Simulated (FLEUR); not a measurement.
# LiMnAs (P4/nmm) in FLEUR: single point with PBEsol

Aim: the single point of LiMnAs with PBEsol.

All numbers are computed with FLEUR MaX-R8.1 (later development tree); they aren't measurements. Logs are shortened: lines on timing, memory, paths and dates and some standing lists are left out, and cuts for length are marked.

### 1 The structure

It takes space group P4/nmm (No. 129, tetragonal). Conventional cell: a = 4.263 Å, b = 4.263 Å, c = 6.179 Å, α = 90.00°, β = 90.00°, γ = 90.00°. As (site symmetry 4mm) is surrounded by 4 Mn at 2.60 Å and 4 Li at 2.66 Å. Around Mn (site symmetry -4m2) lie 4 As at 2.60 Å. Around Li (site symmetry -4m2) lie 4 As at 2.66 Å and 4 Li at 3.01 Å.

### 2 Single point, PBEsol, collinear spin, ferromagnetic start

The input, inp.xml:

```xml
<?xml version="1.0" encoding="UTF-8" standalone="no"?>
<fleurInput fleurInputVersion="0.39">
   <comment>
      LiMnAs                                                                                              
   </comment>
   <calculationSetup>
      <cutoffs Kmax="4.39" Gmax="13.6" GmaxXC="13.6" numbands="0"/>
      <scfLoop itmax="60" minDistance="0.00001" maxIterBroyd="15" imix="Anderson" alpha="0.05" precondParam="0.0" spinf="2.0" sdNocoIR="T"/>
      <coreElectrons ctail="T" frcor="F" kcrel="0" coretail_lmax="0"/>
      <xcFunctional name="PBEs" relativisticCorrections="F"/>
      <magnetism jspins="2"/>
      <soc l_soc="F" theta="0.0" phi="0.0" spav="F"/>
      <expertModes spex="0" secvar="F"/>
      <geometryOptimization l_f="F" forcealpha="1.0" forcemix="BFGS" epsdisp="0.00001" epsforce="0.00001"/>
      <ldaU l_linMix="F" mixParam="0.05" spinf="1.0"/>
   </calculationSetup>
   <cell>
      <bzIntegration valenceElectrons="78.0" mode="hist" fermiSmearingEnergy="0.00183747">
         <kPointListSelection listName="default-1"/>
         <!-- k-points included here -->
         <xi:include xmlns:xi="http://www.w3.org/2001/XInclude" href="kpts.xml"> </xi:include>
      </bzIntegration>
      <!-- symmetry operations included here -->
      <xi:include xmlns:xi="http://www.w3.org/2001/XInclude" href="sym.xml"> </xi:include>
      <bulkLattice scale="1.0">
         <bravaisMatrix>
            <row-1>    8.0559024691697996     0.0000000000000000     0.0000000000000000</row-1>
            <row-2>    0.0000000000000000     8.0559024691697996     0.0000000000000000</row-2>
            <row-3>    0.0000000000000000     0.0000000000000000    11.6766177239033997</row-3>
         </bravaisMatrix>
      </bulkLattice>
   </cell>
   <atomSpecies>
[... 33 lines left out ...]
      <species name="Lithium (Li)" element="Li" atomicNumber="3">
         <mtSphere radius="2.33" gridPoints="787" logIncrement="0.013"/>
         <atomicCutoffs lmax="10" lnonsphr="10"/>
         <electronConfig flipSpins="F">
            <coreConfig></coreConfig>
            <valenceConfig>(1s1/2) (2s1/2)</valenceConfig>
            <stateOccupation state="(2s1/2)" spinUp="0.500000" spinDown="0.500000"/>
         </electronConfig>
         <energyParameters s="2" p="2" d="3" f="4"/>
         <lo type="SCLO" l="0" n="1" eDeriv="0"/>
         <lo type="SCLO" l="1" n="2" eDeriv="2"/>
         <lo type="SCLO" l="2" n="3" eDeriv="2"/>
      </species>
   </atomSpecies>
   <atomGroups>
      <atomGroup species="Arsenic (As)">
         <relPos label="                   1">1.000/4.000 -1.000/4.000 .2420000000</relPos>
         <relPos label="                   2">-1.000/4.000 1.000/4.000 -.2420000000</relPos>
         <force calculate="T" relaxXYZ="TTT"/>
      </atomGroup>
      <atomGroup species="Manganese 4.002">
         <relPos label="                   3">1.000/4.000 1.000/4.000 .0000000000</relPos>
         <relPos label="                   4">-1.000/4.000 -1.000/4.000 .0000000000</relPos>
         <force calculate="T" relaxXYZ="TTT"/>
      </atomGroup>
      <atomGroup species="Lithium (Li)">
         <relPos label="                   5">1.000/4.000 1.000/4.000 1.000/2.000</relPos>
         <relPos label="                   6">-1.000/4.000 -1.000/4.000 1.000/2.000</relPos>
         <force calculate="T" relaxXYZ="TTT"/>
      </atomGroup>
   </atomGroups>
   <output dos="F" band="F" slice="F">
      <checks vchk="F" cdinf="F"/>
      <bandDOS minEnergy="-.5*Htr" maxEnergy="0.5*Htr" sigma="0.015" storeEVData="T"/>
      <vacuumDOS vacdos="F" integ="F" star="F" nstars="0" locx1="0.0" locy1="0.0" locx2="0.0" locy2="0.0" nstm="0" tworkf="0.0"/>
      <unfoldingBand unfoldBand="F" supercellX="1" supercellY="1" supercellZ="1"/>
      <plotting iplot="0" polar="F">
         <plot TwoD="T" vec1="  1.0  0.0  0.0" vec2="  0.0  1.0  0.0" vec3="  0.0  0.0  1.0" zero="  0.0  0.0  0.0" file="plot"/>
      </plotting>
      <chargeDensitySlicing numkpt="0" minEigenval="0.0" maxEigenval="0.0" nnne="0" pallst="F"/>
      <specialOutput eonly="F"/>
      <moessbauerParams electricFieldGradient="T" isomerShift="T" coreHyperfine="T" valenceHyperfine="T"/>
      <magneticCircularDichroism mcd="F" energyLo="-10.0" energyUp="0.0"/>
   </output>
  <!-- We include the file relax.xml here to enable relaxations (see documentation) -->
  <xi:include xmlns:xi="http://www.w3.org/2001/XInclude" href="relax.xml"> <xi:fallback/> </xi:include>
</fleurInput>
```

The input, crystal.txt:

```
LiMnAs
&input cartesian=F /
4.2630000000  0.0000000000  0.0000000000
0.0000000000  4.2630000000  0.0000000000
0.0000000000  0.0000000000  6.1790000000
1.8897261246
1.0 1.0 1.0

6
33 0.5000000000  0.0000000000  0.2420000000
33 0.0000000000  0.5000000000  0.7580000000
25 0.5000000000  0.5000000000  0.0000000000 : 4.002
25 0.0000000000  0.0000000000  0.0000000000 : 4.002
3 0.5000000000  0.5000000000  0.5000000000
3 0.0000000000  0.0000000000  0.5000000000

&kpt div1=6 div2=6 div3=5 gamma=T /
```

Potentials or basis: all-electron, FLAPW.

The run is started by

```
inpgen -f crystal.txt -profile fastHighL
# inp.xml edited to the form shown
mpirun -n 4 fleur_MPI -pe_per_kpt 1
```

The program printed:

```text
Welcome to FLEUR        (www.flapw.de)
      MaX-Release 8.1          (www.max-centre.eu)

 ========== k-point set info ==========
 Selected k-point list: default-1
 k-point list type: mesh
 6 x 6 x 5
 Number of k points: 30

 ------------Calculation Setup---------------------------
 Number of MPI-tasks      :            4
 Number of PE/node        :            4
 Number of OMP-threads    :            1
 Using exactly            1  PE per kpt
 k-points in parallel     :            4
 pe's per k-point         :            1
 No of k-point loops      :            7
 Using exactly            1  PE per kpt
 Info/Warning             : your k-point parallelism is not fully load-balanced
 Using exactly            1  PE per kpt
 Using exactly            1  PE per kpt
 Eigenvalue solver        :       lapack
 Number of basis functions:         1352
 Approximate size of matrices (H+S) per k-point:         0.027 GB
 --------------------------------------------------------
Nuclear radius smaller than smallest radial mesh point for atom type 3 -- skipping its core isomer shift
Nuclear radius smaller than smallest radial mesh point for atom type 3 -- skipping its isomer shift
 Iteration:     1   Distance:       5.34687574 me/bohr^3
Nuclear radius smaller than smallest radial mesh point for atom type 3 -- skipping its core isomer shift
Nuclear radius smaller than smallest radial mesh point for atom type 3 -- skipping its isomer shift
 Iteration:     2   Distance:       4.74998426 me/bohr^3
Nuclear radius smaller than smallest radial mesh point for atom type 3 -- skipping its core isomer shift
Nuclear radius smaller than smallest radial mesh point for atom type 3 -- skipping its isomer shift
 Iteration:     3   Distance:       3.52165351 me/bohr^3
Nuclear radius smaller than smallest radial mesh point for atom type 3 -- skipping its core isomer shift
Nuclear radius smaller than smallest radial mesh point for atom type 3 -- skipping its isomer shift
 Iteration:     4   Distance:       1.37833152 me/bohr^3
Nuclear radius smaller than smallest radial mesh point for atom type 3 -- skipping its core isomer shift
Nuclear radius smaller than smallest radial mesh point for atom type 3 -- skipping its isomer shift
 Iteration:     5   Distance:       1.16240240 me/bohr^3
Nuclear radius smaller than smallest radial mesh point for atom type 3 -- skipping its core isomer shift
Nuclear radius smaller than smallest radial mesh point for atom type 3 -- skipping its isomer shift
 Iteration:     6   Distance:       0.55103194 me/bohr^3
Nuclear radius smaller than smallest radial mesh point for atom type 3 -- skipping its core isomer shift
Nuclear radius smaller than smallest radial mesh point for atom type 3 -- skipping its isomer shift
 Iteration:     7   Distance:       0.33392039 me/bohr^3
Nuclear radius smaller than smallest radial mesh point for atom type 3 -- skipping its core isomer shift
Nuclear radius smaller than smallest radial mesh point for atom type 3 -- skipping its isomer shift
 Iteration:     8   Distance:       0.12099089 me/bohr^3
Nuclear radius smaller than smallest radial mesh point for atom type 3 -- skipping its core isomer shift
Nuclear radius smaller than smallest radial mesh point for atom type 3 -- skipping its isomer shift
 Iteration:     9   Distance:       0.09649063 me/bohr^3
Nuclear radius smaller than smallest radial mesh point for atom type 3 -- skipping its core isomer shift
Nuclear radius smaller than smallest radial mesh point for atom type 3 -- skipping its isomer shift
 Iteration:    10   Distance:       0.04069324 me/bohr^3
Nuclear radius smaller than smallest radial mesh point for atom type 3 -- skipping its core isomer shift
Nuclear radius smaller than smallest radial mesh point for atom type 3 -- skipping its isomer shift
 Iteration:    11   Distance:       0.01956637 me/bohr^3
Nuclear radius smaller than smallest radial mesh point for atom type 3 -- skipping its core isomer shift
Nuclear radius smaller than smallest radial mesh point for atom type 3 -- skipping its isomer shift
 Iteration:    12   Distance:       0.01816467 me/bohr^3
Nuclear radius smaller than smallest radial mesh point for atom type 3 -- skipping its core isomer shift
Nuclear radius smaller than smallest radial mesh point for atom type 3 -- skipping its isomer shift
 Iteration:    13   Distance:       0.00457309 me/bohr^3
Nuclear radius smaller than smallest radial mesh point for atom type 3 -- skipping its core isomer shift
Nuclear radius smaller than smallest radial mesh point for atom type 3 -- skipping its isomer shift
 Iteration:    14   Distance:       0.00292302 me/bohr^3
Nuclear radius smaller than smallest radial mesh point for atom type 3 -- skipping its core isomer shift
Nuclear radius smaller than smallest radial mesh point for atom type 3 -- skipping its isomer shift
 Iteration:    15   Distance:       0.00091574 me/bohr^3
Nuclear radius smaller than smallest radial mesh point for atom type 3 -- skipping its core isomer shift
Nuclear radius smaller than smallest radial mesh point for atom type 3 -- skipping its isomer shift
 Iteration:    16   Distance:       0.00079930 me/bohr^3
Nuclear radius smaller than smallest radial mesh point for atom type 3 -- skipping its core isomer shift
Nuclear radius smaller than smallest radial mesh point for atom type 3 -- skipping its isomer shift
 Iteration:    17   Distance:       0.00058834 me/bohr^3
Nuclear radius smaller than smallest radial mesh point for atom type 3 -- skipping its core isomer shift
Nuclear radius smaller than smallest radial mesh point for atom type 3 -- skipping its isomer shift
 Iteration:    18   Distance:       0.00030804 me/bohr^3
Nuclear radius smaller than smallest radial mesh point for atom type 3 -- skipping its core isomer shift
Nuclear radius smaller than smallest radial mesh point for atom type 3 -- skipping its isomer shift
 Iteration:    19   Distance:       0.00012882 me/bohr^3
Nuclear radius smaller than smallest radial mesh point for atom type 3 -- skipping its core isomer shift
Nuclear radius smaller than smallest radial mesh point for atom type 3 -- skipping its isomer shift
 Iteration:    20   Distance:       0.00005541 me/bohr^3
Nuclear radius smaller than smallest radial mesh point for atom type 3 -- skipping its core isomer shift
Nuclear radius smaller than smallest radial mesh point for atom type 3 -- skipping its isomer shift
 Iteration:    21   Distance:       0.00004313 me/bohr^3
Nuclear radius smaller than smallest radial mesh point for atom type 3 -- skipping its core isomer shift
Nuclear radius smaller than smallest radial mesh point for atom type 3 -- skipping its isomer shift
 Iteration:    22   Distance:       0.00001570 me/bohr^3
Nuclear radius smaller than smallest radial mesh point for atom type 3 -- skipping its core isomer shift
Nuclear radius smaller than smallest radial mesh point for atom type 3 -- skipping its isomer shift
 Iteration:    23   Distance:       0.00000387 me/bohr^3

 ********************************************************************
 Run finished successfully
 Stop message:
   all done
 ********************************************************************
```

Wall time 2.9 min (4 MPI ranks of Intel Xeon 6975P-C (Granite Rapids), shared host).

What came out:

```
Free energy                                           : -186372.5349 eV
Band gap on the k mesh                                : none (metal or under the smearing width)
Net moment                                            : 8.25 μB per cell
Site moments                                          : As -0.03; Mn +3.75; Li +0.03 μB
Valence electrons inside the program's atomic spheres : As 19.07; Mn 13.29; Li 2.44 (radii As 2.23, Mn 2.23, Li 2.33 bohr)
```

Levels at points of the mesh, in eV from the Fermi level:
Spin up:
| k point | band 41 | band 42 | band 43 | band 44 | band 45 | band 46 |
| --- | --- | --- | --- | --- | --- | --- |
| (0.00, 0.00, 0.00) | -1.21 | 0.40 | 1.12 | 1.12 | 1.26 | 2.21 |
| (0.00, 0.50, 0.00) | -0.97 | -0.97 | 0.12 | 0.12 | 3.23 | 3.23 |
| (0.50, 0.50, 0.00) | -1.74 | -1.74 | -1.06 | -1.06 | 1.81 | 1.81 |
Spin down:
| k point | band 33 | band 34 | band 35 | band 36 | band 37 | band 38 |
| --- | --- | --- | --- | --- | --- | --- |
| (0.00, 0.00, 0.00) | -2.09 | -2.09 | -0.38 | 0.78 | 0.97 | 1.00 |
| (0.00, 0.50, 0.00) | -2.09 | -2.09 | 0.56 | 0.56 | 0.66 | 0.66 |
| (0.50, 0.50, 0.00) | -2.43 | -2.43 | -0.43 | -0.43 | -0.01 | -0.01 |

Core levels (eV from the Fermi level):
| atom | levels |
| --- | --- |
| 1 As | 1s1/2 -11701.2, 2s1/2 -1479.6, 2p1/2 -1321.7, 2p3/2 -1285.2, 3s1/2 -184.4 |
| 2 As | 1s1/2 -11701.2, 2s1/2 -1479.6, 2p1/2 -1321.7, 2p3/2 -1285.2, 3s1/2 -184.4 |
| 3 Mn | 1s1/2 -6414.7, 2s1/2 -736.9, 2p1/2 -630.3, 2p3/2 -619.9 |
| 4 Mn | 1s1/2 -6414.7, 2s1/2 -736.9, 2p1/2 -630.3, 2p3/2 -619.9 |

Caveat: only a ferromagnetic start was run, and an antiferromagnetic order may lie lower in energy.
